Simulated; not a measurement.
**TlBiS2: reading a single point**

```
Tl Bi S
1.0
     2.03292    3.52112    0.00000
    -2.03292    3.52112    0.00000
     0.00000   -2.34742    7.22272
Tl Bi S
1 1 2
Direct
  0.50000 0.50000 0.50000
  0.00000 0.00000 0.00000
  0.26240 0.26240 0.78720
  0.73760 0.73760 0.21280
```

The numbers come from plane-wave PAW DFT: PBE, no spin polarisation, 420 eV, 7×7×7 Γ-centred k points, fermi-dirac occupations (width 0.1 eV). Nothing was relaxed.

**Question.** Is it stable against the elements?

**Answer.** -0.41 eV an atom against the elements' usual phases (free molecules for gases, crystals otherwise, with no correction for O₂ or N₂), so it is bound against them; other compounds may still compete. Relaxing would lower it.

**Question.** What does the stress say?

**Answer.** The pressure is 4.1 GPa (compression positive), so with the atoms held at these fractions the cell would first expand.

**Question.** What is the character of the valence top and the conduction bottom?

**Answer.** Within 0.7 eV of the edges, the states project mainly on S p (61 %) and Tl s (17 %) below the gap and on Bi p (34 %), Tl p (29 %) and S s (16 %) above it.

**Question.** Which element gives electrons and which takes them?

**Answer.** Bader charges in e: Tl +0.57, Bi +1.28, S -0.93. In the mean Bi gives up most and S takes most.

**Question.** What is the band gap?

**Answer.** The gap is 0.28 eV, direct at the points sampled. A semilocal functional usually gives too small a gap.

Origin: a database entry at a rescaled volume. Caveats: no spin-orbit coupling, which can shift this gap by tenths of an eV; the gap is not wide against the smearing.

Time and hardware: the run behind this (4 atoms in its input) took 32 s (wall time) on one thread (processor not recorded). The program was a development build.
